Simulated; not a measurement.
## ZnCdSe₂ and its competing phases

Computed with DFT PBE, scalar-relativistic, plane waves, PAW. Settings: cutoff 420 eV, Γ-centred meshes spaced at most about 0.3 Å⁻¹ (2π included), Gaussian smearing. No spin polarisation.

The zero of energy is the elements' standard structures at the same level; no fitted shifts are applied.

These are static total energies at zero pressure. The reference form of Se is held partly by dispersion forces, which this level lacks.

The competitors are the elements and 9 reference phases of this chemical system (from databases or known types, among them CdSe, CdSe2, Zn3Cd, Zn3CdSe4, Zn4CdSe5, ZnCd3Se4, ZnCdSe2, ZnSe), relaxed at the same level; other known phases may be missing.

The candidate was reached from: a cell proposed by chemical analogy.

```xyz
4
Lattice="2.1040 1.2148 6.9285 -2.1040 1.2148 6.9285 0.0000 -2.4295 6.9285" Properties=species:S:1:pos:R:3 pbc="T T T"
Zn    0.0000    0.0000   10.4000
Cd    0.0000    0.0000   20.7528
Se    0.0000    0.0000   18.0817
Se    0.0000    0.0000    7.9260
```

The lowest competing mixture at this composition:

```
phase      space group             source  share of atoms  ΔE_f (eV/atom)
 CdSe  F-43m (No. 216)  Materials Project          0.5000          -0.633
 ZnSe  F-43m (No. 216)  Materials Project          0.5000          -0.713
```

Q: What are the hull's energy here, the candidate's formation energy and its margin?

A: The hull lies at -0.673 eV/atom, the weighted sum of the last column. The candidate has -0.649 eV/atom, which is 24 meV/atom above it. The same end was reached from a Materials Project cell. Such a margin is small enough for a metastable phase. Checks: no imaginary mode on a 2×2×2 q mesh.
